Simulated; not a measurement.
CdTe, DFT, PBE, PAW with the program's default frozen-core files, scalar-relativistic, run on 1 thread of Arm Neoverse V2 on a shared host.

Structure from Materials Project entry mp-12779 (possibly hypothetical), not relaxed further. The listed cell was then made from it by scaling, straining or moving an atom.

Command: `dft run input.yaml --threads 1 --pin off --max-ram 4096MiB --backend cpu --events-out ev --progress --plain --runs-dir out`

```yaml
crystal:
  lattice:
    - [4.6332671542, 0.0, 0.0]
    - [-2.3166335771, 4.012527058, 0.0]
    - [0.0, 0.0, 7.8305051454]
  atoms:
    - { symbol: Cd, position: [0.3333333333, 0.6666666667, 0.00036456] }
    - { symbol: Cd, position: [0.6666666667, 0.3333333333, 0.50036456] }
    - { symbol: Te, position: [0.3333333333, 0.6666666667, 0.37463544] }
    - { symbol: Te, position: [0.6666666667, 0.3333333333, 0.87463544] }
kpoints:
  mp_grid: { grid: [8, 8, 4] }
scf:
  occupations: { method: fermi_dirac, width: 0.01 }
hamiltonian:
  xc: pbe
  pseudopotentials: { kind: paw }
output:
  forces: true
  stress: true
  eigenvalues: true
  efg: { contact_densities: true }
  write_density: true
  write_potential: true
  elf: true
  volumetric_format: npy
```

Question: How large is the problem that the program sets up?

Answer: 30 irreducible k-points, 2865 plane waves at Γ, 44 bands.

Question: Estimate the wall time and the peak memory.

Answer: 21 s of wall time for 7 SCF iterations, with a peak of 0.48 GiB. Times on shared machines scatter by tens of per cent.

Question: And the same cell and mesh by all-electron PAW (datasets made for this crystal), asked for forces, stress, eigenvalues, efg, on the same hardware?

Answer: 21 s, peak memory 0.72 GiB.
